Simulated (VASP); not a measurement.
# Ta2C (P-3m1) in VASP: notebook

One crystal, Ta2C, is run at these levels: PBE, PBE+TS, rev-vdW-DF2+U, PBEsol; tasks: RPA correlation energy, optical spectrum, density of states, equation of state.

All numbers are computed with VASP 6.6.1; they aren't measurements. Logs are shortened: lines on timing, memory, paths and dates and some standing lists are left out, and cuts for length are marked.

### Step 1. Starting point

The structure is trigonal, space group P-3m1 (No. 164). The conventional cell has a = 3.098 Å, b = 3.098 Å, c = 4.920 Å, α = 90.00°, β = 90.00°, γ = 120.00°. Ta (site symmetry 3m) is surrounded by 3 C at 2.18 Å. Around C (site symmetry -3m) lie 6 Ta at 2.18 Å.

### Step 2. RPA correlation energy, PBE (volume scaled by 1.04)

POSCAR

```
Ta2C
1.0
    3.1467717923      0.0000000000      0.0000000000
   -1.5733858962      2.7251843121      0.0000000000
    0.0000000000      0.0000000000      5.0114916751
Ta C
2 1
Direct
    0.6666666667      0.3333333333      0.7479900000
    0.3333333333      0.6666666667      0.2520100000
    0.0000000000      0.0000000000      0.0000000000
```

INCAR.step1

```
  ALGO = Fast
  EDIFF = 1E-8
  ENCUT = 350
  GGA = PE
  ISMEAR = 0
  LASPH = True
  LCHARG = False
  LREAL = False
  LWAVE = True
  NELM = 80
  PREC = Accurate
  SIGMA = 0.05
```

INCAR.step2

```
  AEXX = 1.0
  AGGAC = 0.0
  ALDAC = 0.0
  ALGO = EIGENVAL
  EDIFF = 1E-8
  ENCUT = 350
  GGA = PE
  ISMEAR = 0
  ISTART = 1
  LASPH = True
  LCHARG = False
  LHFCALC = True
  LREAL = False
  LWAVE = False
  NELM = 1
  PREC = Accurate
  PRECFOCK = Fast
  SIGMA = 0.05
```

INCAR.step3

```
  ALGO = Exact
  EDIFF = 1E-8
  ENCUT = 350
  GGA = PE
  ISMEAR = 0
  ISTART = 1
  LASPH = True
  LCHARG = False
  LOPTICS = True
  LREAL = False
  LWAVE = True
  NBANDS = 656
  NELM = 1
  PREC = Accurate
  SIGMA = 0.05
```

INCAR.step4

```
  ALGO = ACFDT
  EDIFF = 1E-8
  ENCUT = 350
  ENCUTGW = 250
  GGA = PE
  ISMEAR = 0
  ISTART = 1
  LASPH = True
  LCHARG = False
  LREAL = False
  LWAVE = False
  NBANDS = 656
  NELM = 80
  NOMEGA = 8
  PREC = Accurate
  PRECFOCK = Fast
  SIGMA = 0.05
```

KPOINTS

```
k-points
0
Gamma
  4 4 2
```

Potentials or basis: VASP PAW PBE potentials, release 64 (Ta_sv_GW, C_GW).

Command:

```bash
cat potpaw_PBE.64/Ta_sv_GW/POTCAR potpaw_PBE.64/C_GW/POTCAR > POTCAR
cp INCAR.step1 INCAR
mpirun -np 1 vasp_std > vasp.out
cp INCAR.step2 INCAR
mpirun -np 1 vasp_std > vasp.out
cp INCAR.step3 INCAR
mpirun -np 1 vasp_std > vasp.out
cp INCAR.step4 INCAR
mpirun -np 1 vasp_std > vasp.out
```

OUTCAR:

```text
EDIFF = 1E-8
   ENCUT = 350
   ENCUTGW = 250
   GGA = PE
   ISMEAR = 0
   ISTART = 1
   LASPH = True
   LREAL = False
   NELM = 80
   PREC = Accurate
   PRECFOCK = Fast

 ion  position               nearest neighbor table
   1  0.667  0.333  0.748-   3 2.21   3 2.21   3 2.21   2 3.08   2 3.08   2 3.08   2 3.11   2 3.11
                             2 3.11
   2  0.333  0.667  0.252-   3 2.21   3 2.21   3 2.21   1 3.08   1 3.08   1 3.08   1 3.11   1 3.11
                             1 3.11
   3  0.000  0.000  0.000-   1 2.21   2 2.21   1 2.21   2 2.21   1 2.21   2 2.21

  LATTYP: Found a hexagonal cell.
 ALAT       =     3.1467717923
 C/A-ratio  =     1.5925818604

  Lattice vectors:

 A1 = (   3.1467717923,   0.0000000000,   0.0000000000)
 A2 = (  -1.5733858962,   2.7251843121,   0.0000000000)
 A3 = (   0.0000000000,   0.0000000000,   5.0114916751)

Analysis of symmetry for initial positions (statically):
=====================================================================
 Subroutine PRICEL returns:
 Original cell was already a primitive cell.

 Routine SETGRP: Setting up the symmetry group for a
 hexagonal supercell.

 Subroutine GETGRP returns: Found 12 space group operations
 (whereof 12 operations were pure point group operations)
 out of a pool of 24 trial point group operations.

The static configuration has the point symmetry D_3d.

Analysis of symmetry for dynamics (positions and initial velocities):
=====================================================================
 Subroutine PRICEL returns:
 Original cell was already a primitive cell.

 Routine SETGRP: Setting up the symmetry group for a
 hexagonal supercell.

 Subroutine GETGRP returns: Found 12 space group operations
 (whereof 12 operations were pure point group operations)
 out of a pool of 24 trial point group operations.

The dynamic configuration has the point symmetry D_3d.

 Subroutine INISYM returns: Found 12 space group operations
 (whereof 12 operations are pure point group operations),
 and found     1 'primitive' translations

----------------------------------------------------------------------------------------

                                     Primitive cell

  volume of cell :      42.9762

  direct lattice vectors                    reciprocal lattice vectors
     3.146771792  0.000000000  0.000000000     0.317785993  0.183473829  0.000000000
    -1.573385896  2.725184312  0.000000000     0.000000000  0.366947658  0.000000000
     0.000000000  0.000000000  5.011491675     0.000000000  0.000000000  0.199541387

  length of vectors
     3.146771792  3.146771792  5.011491675     0.366947658  0.366947658  0.199541387

  position of ions in fractional coordinates (direct lattice)
     0.666666667  0.333333333  0.747990000
     0.333333333  0.666666667  0.252010000
     0.000000000  0.000000000  0.000000000

  ion indices of the primitive-cell ions
   primitive index   ion index
                 1           1
                 2           2
                 3           3

----------------------------------------------------------------------------------------

 KPOINTS: k-points

Automatic generation of k-mesh.
 Grid dimensions read from file:
 generate k-points for:    4    4    2

 Generating k-lattice:

  Cartesian coordinates                     Fractional coordinates (reciprocal lattice)
     0.079446498  0.045868457  0.000000000     0.250000000 -0.000000000  0.000000000
     0.000000000  0.091736914  0.000000000     0.000000000  0.250000000  0.000000000
     0.000000000  0.000000000  0.099770694     0.000000000  0.000000000  0.500000000

  Length of vectors
     0.091736914  0.091736914  0.099770694

  Shift w.r.t. Gamma in fractional coordinates (k-lattice)
     0.000000000  0.000000000  0.000000000

 Subroutine IBZKPT returns following result:
 ===========================================

 Found      8 irreducible k-points:

 Following reciprocal coordinates:
            Coordinates               Weight
  0.000000  0.000000  0.000000      1.000000
  0.250000  0.000000  0.000000      6.000000
  0.500000  0.000000  0.000000      3.000000
  0.250000  0.250000  0.000000      6.000000
  0.000000  0.000000  0.500000      1.000000
  0.250000  0.000000  0.500000      6.000000
  0.500000  0.000000  0.500000      3.000000
  0.250000  0.250000  0.500000      6.000000
   k-points           NKPTS =      8   k-points in BZ     NKDIM =     32   number of bands    NBANDS=    656
   number of dos      NEDOS =    301   number of ions     NIONS =      3
   total plane-waves  NPLWV =  12800
   dimension x,y,z NGX =    20 NGY =   20 NGZ =   32
   dimension x,y,z NGXF=    40 NGYF=   40 NGZF=   64
   ions per type =               2   1
   NGX,Y,Z   is equivalent  to a cutoff of  10.57, 10.57, 10.62 a.u.
   NGXF,Y,Z  is equivalent  to a cutoff of  21.13, 21.13, 21.23 a.u.
 SYSTEM =  unknown system
   PREC   = accura    normal or accurate (medium, high low for compatibility)
   ISTART =      1    job   : 0-new  1-cont  2-samecut
   ICHARG =      0    charge: 1-file 2-atom 10-const
   ISPIN  =      1    spin polarized calculation?
   LNONCOLLINEAR =      F non collinear calculations
   LSORBIT =      F    spin-orbit coupling
   LASPH  =      T    aspherical Exc in radial PAW
   ENCUT  =  350.0 eV  25.72 Ry    5.07 a.u.   4.80  4.80  7.64*2*pi/ulx,y,z
   NELM   =     80;   NELMIN=  2; NELMDL=  0     # of ELM steps
   EDIFF  = 0.1E-07   stopping-criterion for ELM
   LREAL  =      F    real-space projection
   EDIFFG = 0.1E-06   stopping-criterion for IOM
   NSW    =      0    number of steps for IOM
   IBRION =     -1    ionic relax: 0-MD 1-quasi-New 2-CG
   NFREE  =      0    steps in history (QN), initial steepest desc. (CG)
   ISIF   =      0    stress and relaxation
   ISYM   =      3    0-nonsym 1-usesym 2-fastsym
   POTIM  = 0.5000    time-step for ionic-motion
   TEBEG  =    0.0;   TEEND  =   0.0 temperature during run
   PSTRESS=    0.0 pullay stress
   NELECT =      30.0000    total number of electrons
   NUPDOWN=      -1.0000    fix difference up-down
   EMIN   =  10.00;   EMAX   =-10.00  energy-range for DOS
   EFERMI =   0.00;   METHOD = LEGACY
   ISMEAR =     0;   SIGMA  =   0.05  broadening in eV -4-tet -1-fermi 0-gaus
   EFERMI_NEDOS =   21; number of points for ismear=-14 and -15
   IALGO  =     38    algorithm
   IMIX   =      4    mixing-type and parameters
     AMIX     =   0.40;   BMIX     =  1.00
     AMIX_MAG =   1.60;   BMIX_MAG =  1.00
  volume/ion in A,a.u.               =      14.33        96.67
  Fermi-wavevector in a.u.,A,eV,Ry     =   1.452243  2.744341 28.694808  2.109009
  Thomas-Fermi vector in A             =   2.569647
   LORBIT       =      0    0 simple, 1 ext, 2 COOP (PROOUT), +10 PAW based schemes
   GGA     = PE    functional components
   LHFCALC =     T    Hartree Fock is set to
   PRECFOCK=fast      Normal, Fast or Accurate (Low or Medium for compatibility)
   ENCUT4O =  -1.0   cutoff for four orbital integrals eV
   NKREDX  =     1    reduce k-point grid by
   NKREDY  =     1    reduce k-point grid by
   NKREDZ  =     1    reduce k-point grid by
   AEXX    =    1.0000 exact exchange contribution
   HFSCREEN=    0.0000 screening length (either q_TF or 0.3 A-1)
   HFSCREENC=   0.0000 screening length for correlation (either q_TF or 0.3 A-1)
   ENCUTFOCK=  -1.0 apply spherical cutoff to Coloumb kernel
   IVDW    =     0    specifies the selected vdW correction
   LEPSILON=     F    determine dielectric tensor
   LRPA    =     F    only Hartree local field effects (RPA)
   LRPAFORCE           =     F    calculate RPA forces
   ENCUTGW             = 250.0    cutoff for response function in eV
   ENCUTGWSOFT         = 200.0    soft cutoff for Coulomb kernel in GW response function in eV
   ENCUTLF             =  -1.0    cutoff for local field effects
   NELMGW              =     1    number of iterations in solving QP/BSE equation
   NELMHF              =     1    number of iterations in the inner HF iteration
   NKREDLFX            =     1    NKREDLFY  =   1   NKREDLFZ  =   1
 non-spin polarized calculation
 Gauss-broadening in eV      SIGMA  =   0.05
  energy-cutoff  :      350.00
  volume of cell :       42.98
 maximum number of plane-waves:       656
 NGX is ok and might be reduce to    20
  NGX = 12; NGY = 12; NGZ = 20
   NGX =  9   NGY =  9   NGZ = 15
 maximum number of plane-waves:       392

      cutoff energy     smooth cutoff   RPA   correlation   Hartree contr. to MP2
---------------------------------------------------------------------------------
            250.000           200.000      -44.4831539529      -88.1416286193
            238.095           190.476      -44.1564046609      -87.7860694248
            226.757           181.406      -43.8101036114      -87.4078832827
            215.959           172.768      -43.4468659689      -87.0097719187
            205.676           164.541      -43.0720320329      -86.5970113609
            195.882           156.705      -42.6828058864      -86.1661015402
            186.554           149.243      -42.2841364385      -85.7223348812
            177.670           142.136      -41.8691718170      -85.2573324383
  linear regression
  converged value                          -48.3520030566      -92.4166640121
```

It took 12 min on 1 thread of AMD EPYC 9R45 (Zen 5), shared host; peak memory 0.37 GiB.

The run converged, but a check on its numbers failed (symmetry, net force, bounds or a known fault of this set-up), so they aren't taken as properties of the crystal.

Caveat: the k mesh is coarse (spacing up to 0.63 Å⁻¹), so the values aren't converged; the cutoff lies under the usual one of these potentials, so the numbers hold a large basis-set error; the ground state has no gap, which makes the many-body step unreliable.

### Step 3. Optical spectrum, PBE+TS, spin-orbit coupling, no magnetisation (volume scaled by 1.15)

INCAR

```
SYSTEM = Ta2C
PREC = Accurate
ENCUT = 500
EDIFF = 1E-6
ISMEAR = 0
SIGMA = 0.01
LREAL = .FALSE.
LASPH = .TRUE.
NELM = 80
ALGO = Normal
ISIF = 2
LWAVE = .FALSE.
LCHARG = .FALSE.
MAGMOM = 0 0 0 0 0 0 0 0 0
LORBIT = 11
LSORBIT = .TRUE.
GGA_COMPAT = .FALSE.
LMAXMIX = 4
GGA = PE
IVDW = 2
LOPTICS = .TRUE.
NBANDS = 62
NEDOS = 2000
CSHIFT = 0.1
```

KPOINTS

```
Automatic mesh
0
G
  7 7 5
  0 0 0
```

POSCAR

```
Ta2C
1.0
    3.2540189832      0.0000000000      0.0000000000
   -1.6270094916      2.8180631038      0.0000000000
    0.0000000000      0.0000000000      5.1822916058
Ta C
2 1
Direct
    0.6666666667      0.3333333333      0.7479900000
    0.3333333333      0.6666666667      0.2520100000
    0.0000000000      0.0000000000      0.0000000000
```

Potentials or basis: VASP PAW PBE potentials, release 54 (Ta, C).

Command:

```bash
cat potpaw_PBE.54/Ta/POTCAR potpaw_PBE.54/C/POTCAR > POTCAR
mpirun -np 1 vasp_ncl > vasp.out
```

OUTCAR:

```text
SYSTEM = Ta2C
   PREC = Accurate
   ENCUT = 500
   EDIFF = 1E-6
   ISMEAR = 0
   LREAL = .FALSE.
   LASPH = .TRUE.
   NELM = 80
   ISIF = 2
   LORBIT = 11
   LSORBIT = .TRUE.
   GGA = PE
   IVDW = 2
  IVDW =   2

 ion  position               nearest neighbor table
   1  0.667  0.333  0.748-   3 2.29   3 2.29   3 2.29   2 3.18   2 3.18   2 3.18   2 3.22   2 3.22
                             2 3.22
   2  0.333  0.667  0.252-   3 2.29   3 2.29   3 2.29   1 3.18   1 3.18   1 3.18   1 3.22   1 3.22
                             1 3.22
   3  0.000  0.000  0.000-   1 2.29   2 2.29   2 2.29   1 2.29   1 2.29   2 2.29

  LATTYP: Found a hexagonal cell.
[... 1435 lines left out ...]
     0.0000000     0.0000000     0.0000000     0.0000000     0.0000000     0.0000000     0.0000000
     0.0000000     0.0000000     0.0000000     0.0000000     0.0000000     0.0000000     0.0000000
     0.0000000     0.0000000     0.0000000     0.0000000     0.0000000     0.0000000     0.0000000
     0.0000000     0.0000000     0.0000000     0.0000000     0.0000000     0.0000000     0.0000000
     0.0000000     0.0000000     0.0000000     0.0000000     0.0000000     0.0000000     0.0000000
     0.0000000     0.0000000     0.0000000     0.0000000     0.0000000     0.0000000     0.0000000

 total charge

# of ion       s       p       d       tot
------------------------------------------
    1        0.576   0.751   3.049   4.376
    2        0.576   0.751   3.049   4.376
    3        0.862   1.488   0.000   2.350
--------------------------------------------------
tot          2.015   2.989   6.098  11.102

 magnetization (x)

# of ion       s       p       d       tot
------------------------------------------
    1        0.000   0.000   0.000   0.000
    2        0.000   0.000   0.000   0.000
    3        0.000   0.000   0.000   0.000
--------------------------------------------------
tot          0.000   0.000   0.000   0.000

 magnetization (y)

# of ion       s       p       d       tot
------------------------------------------
    1        0.000   0.000   0.000   0.000
    2       -0.000   0.000   0.000  -0.000
    3       -0.000   0.000   0.000   0.000
--------------------------------------------------
tot         -0.000   0.000   0.000  -0.000

 magnetization (z)

# of ion       s       p       d       tot
------------------------------------------
    1        0.000   0.000   0.000   0.000
    2        0.000   0.000   0.000   0.000
    3        0.000   0.000   0.000   0.000
--------------------------------------------------
tot          0.000   0.000   0.000   0.000
```

stdout:

```text
POSCAR found type information on POSCAR TaC
 POSCAR found :  2 types and       3 ions
 scaLAPACK will be used
 LDA part: xc-table for (Slater+PW92), standard interpolation
 POSCAR, INCAR and KPOINTS ok, starting setup
 FFT: planning ... GRIDC
 FFT: planning ... GRID_SOFT
 FFT: planning ... GRID
 WAVECAR not read
 entering main loop
 augmentation electrons   14.0130248858009
 total        electrons   14.0130248858009
 augmentation electrons -4.219676942524183E-019
 total        electrons -4.219676942524183E-019
 augmentation electrons -7.523711217367678E-019
 total        electrons -7.523711217367678E-019
 augmentation electrons  7.306681726534709E-026
 total        electrons  7.306681726534709E-026
 augmentation electrons   186.077394971755
 total        electrons   186.077394971755
 augmentation electrons   174.710246786755
 total        electrons   174.710246786755
 augmentation electrons   174.710246786755
 total        electrons   174.710246786755
 augmentation electrons   174.710246786755
 total        electrons   174.710246786755
 augmentation electrons  0.841830513584653
 soft         electrons   13.1711943577673
 total        electrons   14.0130248713520
 augmentation electrons -5.816419221852238E-019
 total        electrons -5.816419221852238E-019
 augmentation electrons -7.523771187962088E-019
 soft         electrons  8.823259867232293E-024
 total        electrons -7.523682955363416E-019
 augmentation electrons -9.906779172390220E-027
 total        electrons -9.906779172390220E-027
 translations:           2           2           1
 optical routines
 imaginary and real dielectric function
 recalculating local potential from charge density
 direction            1
 direction            2
 direction            3
```

Run time: 3.5 min. Hardware: 1 thread of Intel Xeon Platinum 8488C (Sapphire Rapids), shared host; peak memory 0.4 GiB.

What came out:

```
Free energy                                           : -36.5045 eV
Pressure                                              : -36.7 GPa
Largest force                                         : 0.718 eV/Å
Valence electrons inside the program's atomic spheres : Ta 4.38; C 2.35
Hirshfeld charges                                     : Ta +0.20; C -0.41 e
Dispersion energy per atom                            : -0.667 eV
```

Forces on the atoms (eV/Å):
```
Ta   0.000  0.000  0.718
Ta   0.000  0.000 -0.718
C    0.000  0.000  0.000
```

Dielectric function (mean over the directions given):
```tsv
energy (eV)	real part	imaginary part
0.28	97.57	33.71
0.74	5.73	46.80
1.20	6.33	24.31
1.75	4.55	21.51
2.21	10.93	18.36
2.77	7.45	15.34
3.23	3.04	15.80
3.78	2.56	13.20
4.24	-0.62	11.24
4.80	0.76	11.67
5.26	-0.09	12.44
5.81	-1.75	8.08
6.27	-0.16	10.16
6.83	-1.17	8.53
7.29	-1.90	6.77
7.75	-1.23	7.41
8.30	-4.52	7.39
8.76	-3.09	5.91
9.32	-3.60	3.79
9.78	-2.87	2.61
10.33	-2.76	3.25
10.79	-2.15	2.89
11.35	-2.23	2.49
11.81	-1.97	2.28
12.36	-1.91	1.90
12.82	-1.60	1.85
13.38	-1.40	1.43
13.84	-1.43	1.26
14.30	-1.31	1.08
14.85	-1.10	1.13
15.31	-1.22	1.13
15.87	-0.74	0.74
16.33	-0.60	0.81
16.88	-0.46	0.81
17.34	-0.56	0.86
17.90	-0.62	0.81
18.36	-0.60	0.56
18.91	-0.46	0.47
19.37	-0.41	0.45
19.93	-0.28	0.39
```

Caveat: spectra need much finer meshes, so this one isn't converged; independent-particle spectra lack excitons.

[end of part 1 of 2]
